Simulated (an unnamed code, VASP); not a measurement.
# Cross-check of Ga2O3 (C2/m) between VASP and the unnamed code, part 2 of 2

Wanted: the spread between two codes on one cell, functional and k mesh. Of the first pair: The structure shown is the end of the unnamed-code relaxation below.

VASP 6.6.1 and the unnamed code.

So far. Step 3 (VASP: single point, PBEsol, pair 1): The run ends at a pressure of 0.31 GPa, with forces up to 0.022 eV/Å.

## Step 4: Side by side

Known differences besides the potentials themselves: fixed occupations in the unnamed code, narrow Gaussian smearing in VASP; the cutoff is 420 eV in the unnamed code and 520 eV in VASP (PREC = Accurate, projectors in real space); the unnamed code makes its cores anew for this functional, VASP keeps those of its PBE data sets. Total energies have different zeros and are not compared.

The two programs side by side:

| quantity | unnamed code | VASP | difference |
| --- | --- | --- | --- |
| gap on the k mesh (eV) | 3.186 | 3.183 | +0.003 |

A gap on the mesh is an upper bound, since the band edges may lie between its points.

## Step 5: VASP: single point, PBEsol, pair 2

A single point takes one fixed geometry, so differences don't come from the geometry; what else differs is listed under the comparison. This pair takes another cell of the material, with 10 atoms against 60 for the pair before.

INCAR

```
SYSTEM = Ga2O3
PREC = Accurate
ENCUT = 520
EDIFF = 1E-06
NELM = 120
ISMEAR = -1
SIGMA = 0.01
LREAL = .FALSE.
ALGO = Normal
GGA = PS
NBANDS = 54
LORBIT = 11
LWAVE = .FALSE.
LCHARG = .FALSE.
ISIF = 2
LASPH = .TRUE.
GGA_COMPAT = .FALSE.
EFERMI = MIDGAP
KPAR = 16
```

POSCAR

```
Ga2O3
1.0
    6.1389790983     -1.5236491004      0.0039344338
    6.1389790983      1.5236491004      0.0039344338
   -1.3802268796      0.0000000000      5.6439576092
Ga O
4 6
Direct
    0.3412800000      0.3412800000      0.6854400000
    0.6587200000      0.6587200000      0.3145600000
    0.9094900000      0.9094900000      0.2046000000
    0.0905100000      0.0905100000      0.7954000000
    0.5037900000      0.5037900000      0.7440800000
    0.4962100000      0.4962100000      0.2559200000
    0.8267900000      0.8267900000      0.4372400000
    0.1732100000      0.1732100000      0.5627600000
    0.1652700000      0.1652700000      0.1095300000
    0.8347300000      0.8347300000      0.8904700000
```

KPOINTS

```
Automatic mesh
0
Gamma
9 9 5
0 0 0
```

The projector-augmented-wave data sets are Ga_d and O (PBE family, release 64).

On the command line:

```
$ mpirun -np 16 vasp_std
```

Numbers of over 12 decimals in the logs are rounded to 6 here.

What it wrote:

```text
[banner, memory and clock lines left out]
running   16 mpi-ranks, on    1 nodes
[...]
|                                                                             |
|           W    W    AA    RRRRR   N    N  II  N    N   GGGG   !!!           |
|           W    W   A  A   R    R  NN   N  II  NN   N  G    G  !!!           |
|           W    W  A    A  R    R  N N  N  II  N N  N  G       !!!           |
|           W WW W  AAAAAA  RRRRR   N  N N  II  N  N N  G  GGG   !            |
|           WW  WW  A    A  R   R   N   NN  II  N   NN  G    G                |
|           W    W  A    A  R    R  N    N  II  N    N   GGGG   !!!           |
|                                                                             |
|     For optimal performance we recommend to set                             |
|       NCORE = 2 up to number-of-cores-per-socket                            |
|     NCORE specifies how many cores store one orbital (NPAR=cpu/NCORE).      |
|     This setting can greatly improve the performance of VASP for DFT.       |
[...]
|     multi-core architectures or massively parallel machines. Do your        |
|     Unfortunately you need to use the default for GW and RPA                |
|     calculations (for HF NCORE is supported but not extensively tested      |
|     yet).                                                                   |
|                                                                             |

 [... a notice as in an earlier step ...]

 LDA part: xc-table for (Slater+PW92), standard interpolation
 POSCAR, INCAR and KPOINTS ok, starting setup
[...]
entering main loop
       N       E                     dE             d eps       ncg     rms          rms(c)
DAV:   1     0.119733832774E+04    0.11973E+04   -0.40264E+04 14770   0.299E+03
DAV:   2     0.192650794852E+03   -0.10047E+04   -0.94883E+03 12780   0.811E+02
DAV:   3    -0.513871662223E+02   -0.24404E+03   -0.23715E+03 14330   0.260E+02
DAV:   4    -0.712464216947E+02   -0.19859E+02   -0.19633E+02 15476   0.802E+01
[...]
DAV:  13    -0.638953627027E+02   -0.27612E-05   -0.97819E-05 17940   0.827E-02    0.566E-03
DAV:  14    -0.638953642369E+02   -0.15342E-05   -0.18916E-05 14254   0.629E-02    0.844E-03
DAV:  15    -0.638953632429E+02    0.99397E-06   -0.35881E-06 12190   0.242E-02
   1 F= -.63895363E+02 E0= -.63895363E+02  d E =0.000000E+00
```

Parts of OUTCAR (step 5):

```text
  Total        0.1326794      0.2513053      0.1848433      0.0000000      0.0000000      0.0050978
  in kB        2.0130345      3.8128471      2.8044738      0.0000000      0.0000000      0.0773440
  external PRESSURE =       2.8767852 kB  Pullay stress =       0.0000000 kB

 POSITION                                       TOTAL-FORCE (eV/Angst)
 -----------------------------------------------------------------------------------
      3.24416      0.00000      3.87128         0.008510      0.000000      0.018747
      7.65357      0.00000      1.78055        -0.008510      0.000000     -0.018747
     10.88429      0.00000      1.16191         0.000211      0.000000      0.001681
      0.01345      0.00000      4.48992        -0.000211      0.000000     -0.001681
      5.15851      0.00000      4.20352        -0.001950      0.000000     -0.001254
      5.73922      0.00000      1.44831         0.001950      0.000000      0.001254
      9.54780      0.00000      2.47427         0.010348      0.000000     -0.011785
      1.34993      0.00000      3.17756        -0.010348      0.000000      0.011785
      1.87800      0.00000      0.61948         0.006818      0.000000     -0.007620
      9.01973      0.00000      5.03234        -0.006818      0.000000      0.007620
 -----------------------------------------------------------------------------------
    total drift:                                0.000000     -0.000000     -0.000000

  FREE ENERGIE OF THE ION-ELECTRON SYSTEM (eV)
  ---------------------------------------------------
  free  energy   TOTEN  =       -63.8953632429 eV

  energy  without entropy=      -63.8953632429  energy(sigma->0) =      -63.89536324

[... 3 further parts left out ...]
[key lines of the parts left out:]
E-fermi :   4.7769
```

The run ends at a pressure of 0.29 GPa, with forces up to 0.021 eV/Å.

## Step 6: unnamed code: single point, PBEsol, pair 2

The same cell, functional, mesh and smearing now go to the unnamed code.

The cell is taken from a series of runs on this material, whose earlier steps may have relaxed, scaled, displaced or heated it; both programs get it as it stands.

input.yaml

```yaml
crystal:
  lattice:
    - [6.1389790983, -1.5236491004, 0.0039344338]
    - [6.1389790983, 1.5236491004, 0.0039344338]
    - [-1.3802268796, 0.0, 5.6439576092]
  atoms:
    - { symbol: Ga, position: [0.3412764858, 0.3412764858, 0.6854403771] }
    - { symbol: Ga, position: [0.6587235142, 0.6587235142, 0.3145596229] }
    - { symbol: Ga, position: [0.9094922641, 0.9094922641, 0.2046026177] }
    - { symbol: Ga, position: [0.0905077359, 0.0905077359, 0.7953973823] }
    - { symbol: O, position: [0.5037884346, 0.5037884346, 0.7440849188] }
    - { symbol: O, position: [0.4962115654, 0.4962115654, 0.2559150812] }
    - { symbol: O, position: [0.8267873152, 0.8267873152, 0.4372393251] }
    - { symbol: O, position: [0.1732126848, 0.1732126848, 0.5627606749] }
    - { symbol: O, position: [0.1652740744, 0.1652740744, 0.1095265368] }
    - { symbol: O, position: [0.8347259256, 0.8347259256, 0.8904734632] }
basis:
  ecutwfc: 420
  xc_grid: 2
hamiltonian:
  xc: pbesol
  pseudopotentials: { kind: paw, paw: { folder: soft_1 }, xc_functional: pbe }
kpoints:
  mp_grid: { grid: [9, 9, 5] }
scf:
  occupations: { method: fermi_dirac, width: 0.01 }
  max_iter: 100
  lower_state_search: "off"
checkpoint:
  write: "../dense.run"
  compress: false
  write_wavefunctions: false
  write_every: 100000
```

On the command line:

```
$ dft run input.yaml --threads 32 --pin off --max-ram 84787MiB --backend cuda --events-out ev --progress --plain --runs-dir out --max-vram 78GiB
```

What it wrote:

```text
basis.fft_grid_basis auto: the FFT boxes are laid along the combinations [[1, -1, 0], [0, 1, 0], [0, 0, 1]] of the cell's own vectors, 3.047, 6.325 and 5.810 Å long. The dense box has 24×45×40 points. Along the cell's own vectors, as sized, it would have 45×45×40, 1.88 times as many. Of the 4 symmetry operations that the crystal satisfies within crystal.symmetry.tolerance (time reversal apart; of a slab, those that k
[...]
SCF iter  10: F=-18341.867153 eV  HF=-18341.867153 eV  |Δ(HF+E_count)|=   1.37e-7  Δρ=5.32e-6  dr2=2.39e-8  Hψ=15445
SCF 1 converged in 10 iterations: F = -18341.867153 eV  dr2 = 2.39e-8
[...]
SCF converged after 10 iterations
Free energy (F): -18341.867153 eV
[...]
Internal energy: -18341.867153 eV  (E = F + TS)
E sigma→0 (E₀):  -18341.867153 eV
Fermi energy:    9.023346 eV
[...]
```

Elapsed: 2.2 s, on 1 × NVIDIA GB200 (shared by up to 2 runs) with 32 threads of Arm Neoverse V2, shared host; peak memory 0.95 GiB.

## Step 7: Differences

What differs besides the data sets and the points named for the pairs above, as far as they apply: the cutoff is 420 eV in the unnamed code and 520 eV in VASP. Total energies have different zeros and are not compared.

Compared:

| quantity | unnamed code | VASP | difference |
| --- | --- | --- | --- |
| gap on the k mesh (eV) | 2.233 | 2.230 | +0.004 |

A gap on the mesh is an upper bound, since the band edges may lie between its points.

## Step 8: unnamed code: single point, PBEsol, pair 3

With cell and atoms fixed, the geometry can't cause a difference; cores, projectors, grids and the points listed under the comparison can. This pair takes another composition, Ga48O71, with 119 atoms.

The cell is taken from a series of runs on this material, whose earlier steps may have relaxed, scaled, displaced or heated it; both programs get it as it stands.

input.yaml

```yaml
crystal:
  checkpoint: "../qp1_M1.relax.run"
  host: checkpoint
total_charge: 1
basis:
  ecutwfc: 420
  xc_grid: 2
hamiltonian:
  xc: pbesol
  pseudopotentials: { kind: paw, paw: { folder: soft_1 }, xc_functional: pbe }
kpoints:
  mp_grid: { grid: [1, 1, 1], shift: [0.25, 0.25, 0.25] }
magnetization:
  spin_polarized: true
  initial_magnetization: 1
  spin_locking: { lock_magnetization: hard }
scf:
  occupations: { method: fixed }
  max_iter: 80
output:
  forces: true
  charged_corrections:
    epsilon: [4.1, 4.2, 4.21]
    static_epsilon: [[11.09, 0.0, -0.77], [0.0, 10.92, 0.0], [-0.77, 0.0, 13.61]]
    defect_position: [0.665274, 0.5, 0.554763]
  eigenvalues: true
  eigenstates: { localisation: true }
  efg: {}
checkpoint:
  read: "../qp1_M1.relax.run"
  write: "../qp1_M1.quarter.run"
  compress: false
  write_wavefunctions: false
  write_every: 100000
```

What it wrote:

```text
crystal.checkpoint: the structure is that of <dir>, a `relax` run, at its step 5: its result, under pbesol at a charge of 1 e; 119 atoms read, 0 with a starting moment; crystal.structure_sha256 for this input is
[...]
GPU FFT provider: cuFFT
GPU libraries: cuBLAS 13.8.1, cuFFT 12.4.0, cuSOLVER 12.3.2
[...]
Crystal: 119 atoms, lattice volume = 1267.197 Å³
[...]
E_corr1          = +0.443450  (monopole, q²α_M/2ε̄L, of the cell on which ε is isotropic)
  F Makov-Payne    = n/a  (the rows are of the electrons' constant alone; dft place-levels tells what screens the charge)
  no potential alignment in this run, which stands beside a crystal: run the host's input off dft write-host-input, and read the two finished runs by dft place-levels (neither reads a slab, a wire or a sheet, whose cell leaves a vacuum)
--- Band table (eV) ---
[...]
[key lines of the parts left out:]
SCF converged after 2 iterations
Magnetization: 1.0000 μB (525.0000 up, 524.0000 down)
Free energy (F): -219549.125146 eV
Fermi energy:    9.284824 (↑ 9.284824, ↓ 7.803948) eV
```

Run time: 5.9 s. Hardware: 1 × NVIDIA GB200 (shared by up to 2 runs) with 32 threads of Arm Neoverse V2, shared host; peak memory 2.7 GiB.

## Step 9: VASP: single point, PBEsol, pair 3

The same cell, functional and mesh now go to VASP, with its own data sets.

INCAR

```
SYSTEM = Ga48O71
PREC = Accurate
ENCUT = 520
EDIFF = 1E-06
NELM = 200
ISMEAR = 0
SIGMA = 0.01
LREAL = Auto
ALGO = Normal
GGA = PS
NELECT = 1049
NBANDS = 608
ISPIN = 2
MAGMOM = 0 0 0 0 0 0 0 -0 0 0 0 0 0 0 0 0 0 -0 0 0 0 0 0 0.05 0 -0 0 0.01 0 -0 0 0 0 0 0 0 0 0 0 0 0 0 0 0.01 0 -0 0 0 0 0 0 0 0 0 0 0 0 0 0 0 0 0 0 0 0 0 0 -0 0 0.01 0 0 0 0.06 0 0 0 0 0 0.03 0 0 0 0.01 0 0 0.01 0 0 0.01 0 0.02 0 0 0 0 0.06 0 0 0 0 0 0 0 0 0 0.01 0 0 0.01 0 0 0.01 0 -0 0 0.01 0 0
LORBIT = 11
LWAVE = .FALSE.
LCHARG = .FALSE.
ISIF = 2
ISYM = 0
NUPDOWN = 1
LASPH = .TRUE.
GGA_COMPAT = .FALSE.
NCORE = 4
```

POSCAR

```
Ga48O71
1.0
   12.2779581966      0.0000000000      0.0078688676
    0.0000000000      9.1418946025      0.0000000000
   -2.7604537593      0.0000000000     11.2879152185
Ga O
48 71
Direct
    0.3411100000      0.0001800000      0.3423900000
    0.8404600000      0.1668400000      0.3435500000
[... 5 atom lines left out ...]
    0.5904100000      0.1676200000      0.3986700000
[... 1 atom line left out ...]
    0.8432900000      0.1649500000      0.8463400000
[... 1 atom line left out ...]
    0.6590700000      0.0002000000      0.6575200000
    0.4090800000      0.1664000000      0.6016400000
[... 3 atom lines left out ...]
    0.3403400000      0.3338400000      0.3422800000
    0.8412300000      0.5001700000      0.3409000000
[... 1 atom line left out ...]
    0.6585200000      0.3337100000      0.1572200000
[... 3 atom lines left out ...]
    0.5931000000      0.5001200000      0.3985000000
[... 1 atom line left out ...]
    0.8431400000      0.5001900000      0.8404000000
[... 1 atom line left out ...]
    0.6570200000      0.3201300000      0.6698100000
    0.4082900000      0.5002100000      0.6012800000
    0.9098200000      0.3334800000      0.6009700000
[... 1 atom line left out ...]
    0.5894100000      0.5001600000      0.8968900000
    0.3403500000      0.6665000000      0.3422900000
    0.8404700000      0.8335300000      0.3435300000
[... 1 atom line left out ...]
    0.6585200000      0.6666700000      0.1572200000
[... 3 atom lines left out ...]
    0.5904000000      0.8326900000      0.3986800000
[... 1 atom line left out ...]
    0.8433100000      0.8354600000      0.8463400000
[... 1 atom line left out ...]
    0.6570400000      0.6802600000      0.6698300000
    0.4091000000      0.8339800000      0.6016300000
    0.9098200000      0.6668600000      0.6009600000
[... 9 atom lines left out ...]
    0.6728400000      0.1671500000      0.2824800000
[... 11 atom lines left out ...]
    0.6736000000      0.1638500000      0.7858400000
[... 1 atom line left out ...]
    0.6651300000      0.1682200000      0.5568500000
[... 3 atom lines left out ...]
    0.5042900000      0.3349200000      0.3735900000
[... 5 atom lines left out ...]
    0.6727400000      0.5001900000      0.2789100000
[... 2 atom lines left out ...]
    0.3335600000      0.5001900000      0.4450100000
    0.8314000000      0.3353300000      0.4452400000
    0.0042000000      0.5002000000      0.8706100000
    0.5041500000      0.3331700000      0.8688100000
    0.4976900000      0.3346400000      0.6244200000
    0.9959500000      0.5001800000      0.6281600000
[... 1 atom line left out ...]
    0.8223600000      0.3374400000      0.7142300000
[... 1 atom line left out ...]
    0.6690600000      0.5002000000      0.7725300000
[... 2 atom lines left out ...]
    0.8336600000      0.3348000000      0.9429400000
[... 1 atom line left out ...]
    0.5043200000      0.6653500000      0.3737000000
[... 5 atom lines left out ...]
    0.6728300000      0.8332400000      0.2824800000
[... 3 atom lines left out ...]
    0.8314700000      0.6650400000      0.4452100000
[... 1 atom line left out ...]
    0.5041600000      0.6671600000      0.8688200000
    0.4977100000      0.6657600000      0.6243700000
[... 2 atom lines left out ...]
    0.8223700000      0.6628800000      0.7142600000
[... 1 atom line left out ...]
    0.6736100000      0.8365500000      0.7858400000
[... 1 atom line left out ...]
    0.6651000000      0.8321500000      0.5568600000
[... 1 atom line left out ...]
    0.8336700000      0.6656000000      0.9429300000
```

KPOINTS

```
Points of the shifted mesh
1
Reciprocal
 0.2500000000  0.2500000000  0.2500000000 1
```

On the command line:

```
$ mpirun -np 16 vasp_std
```

What it wrote:

```text
[banner, memory and clock lines left out]
running   16 mpi-ranks, on    1 nodes
[...]
[... a notice as in an earlier step ...]

 LDA part: xc-table for (Slater+PW92), standard interpolation
 POSCAR, INCAR and KPOINTS ok, starting setup
[...]
entering main loop
       N       E                     dE             d eps       ncg     rms          rms(c)
DAV:   1     0.243810749369E+05    0.24381E+05   -0.34718E+05  2432   0.317E+03
DAV:   2     0.550189214145E+04   -0.18879E+05   -0.17987E+05  2432   0.947E+02
DAV:   3    -0.378731794110E+02   -0.55398E+04   -0.52583E+04  3016   0.357E+02
DAV:   4    -0.796279240439E+03   -0.75841E+03   -0.74319E+03  2920   0.138E+02
DAV:   5    -0.856551960171E+03   -0.60273E+02   -0.59697E+02  3576   0.416E+01BRMIX: very serious problems
 the old and the new charge density differ
 old charge density:  1050.00000 new 1049.00000
    0.553E+01
DAV:   6    -0.760922056373E+03    0.95630E+02   -0.37845E+02  4352   0.655E+01    0.166E+01
DAV:   7    -0.763416894542E+03   -0.24948E+01   -0.49610E+01  2800   0.116E+01    0.118E+01
DAV:   8    -0.762687658855E+03    0.72924E+00   -0.88276E+00  3576   0.153E+01    0.378E+00
DAV:   9    -0.762357489356E+03    0.33017E+00   -0.22280E+00  3280   0.785E+00    0.146E+00
[...]
DAV:  18    -0.762383119902E+03   -0.29569E-06   -0.83294E-05  3656   0.384E-02    0.778E-03
DAV:  19    -0.762383121332E+03   -0.14300E-05   -0.33660E-05  3376   0.153E-02    0.585E-03
DAV:  20    -0.762383120856E+03    0.47666E-06   -0.18363E-06  1632   0.209E-02
   1 F= -.76238312E+03 E0= -.76238312E+03  d E =-.606806E-24  mag=     1.0000
```

Hardware: 16 MPI ranks of Intel Xeon 6975P-C (Granite Rapids), shared host.

Parts of OUTCAR (step 9):

```text
 magnetization (x)
# of ion       s       p       d       tot
------------------------------------------
    1        0.000  -0.000   0.000   0.000
    2        0.001   0.000   0.000   0.001
    3        0.000   0.000   0.000   0.000
    4        0.000   0.000   0.000   0.000
    5        0.000  -0.000   0.000   0.000
    6        0.000  -0.000   0.000   0.000
[...]
117        0.001   0.010   0.000   0.011
  118        0.000   0.000   0.000   0.000
  119        0.000   0.001   0.000   0.001
--------------------------------------------------
tot          0.164   0.408   0.027   0.600
```

The run ends at a pressure of -0.92 GPa, with forces up to 0.029 eV/Å.

## Step 10: Comparison

What differs besides the data sets and the points named for the pairs above, as far as they apply: VASP starts from the moments at which the unnamed code ended; site moments are counted in spheres of each program's own size. Total energies have different zeros and are not compared.

The two programs side by side:

| quantity | unnamed code | VASP | difference |
| --- | --- | --- | --- |
| total moment, fixed by the input (μB) | 1.00 | 1.00 | 0.00 |
| moment on Ga24 (μB) | 0.05 | 0.21 | -0.16 |
| moment on O74 (μB) | 0.06 | 0.06 | 0.00 |
| moment on O97 (μB) | 0.06 | 0.05 | 0.00 |

The largest component of a force difference here is 26 meV/Å. The cell carries a charge of +1 e against a uniform background, so its pressure also hangs on how the neutralising background is counted, and in a defect's cell a gap may be the spacing between its levels. The two runs ended with unlike total or site moments, perhaps in different magnetic states; the other differences may follow from that, so they don't measure the programs' precision.

## Step 11: Summary of results

| Quantity | Value |
| --- | --- |
| difference in gap on the k mesh (single point, PBEsol, pair 1) | 0.0031 eV |
| difference in gap on the k mesh (single point, PBEsol, pair 2) | 0.0035 eV |
| difference in moment on Ga24 (single point, PBEsol, pair 3) | -0.16 μB |

What this shows: The difference in gap on the k mesh is 0.0035 eV (single point, PBEsol, pair 2), within the 0.08 eV picked in this series as the mark of a large difference. The runs of the single point, PBEsol, pair 3 pair ended with unlike moments, so it says little about numerical agreement. What causes the difference of the single point, PBEsol, pair 3 pair stays open here. How closely two codes agree says nothing of how well the functional describes the real material.

[Lines on the potential files, build, host, timing and source positions are cut from VASP's logs without a mark.]

[Logs are printed without paths, hosts, clocks, repeated set-up lines and the standing remarks that a program may print on its own settings, such as how far it seeks lower states.]

[Hosts, paths, dates, database ids (printed as entryN), source tags and the programs' standing remarks are cut or masked in the printed files.]

[VASP runs that did not converge can be left out without a line of their own.]
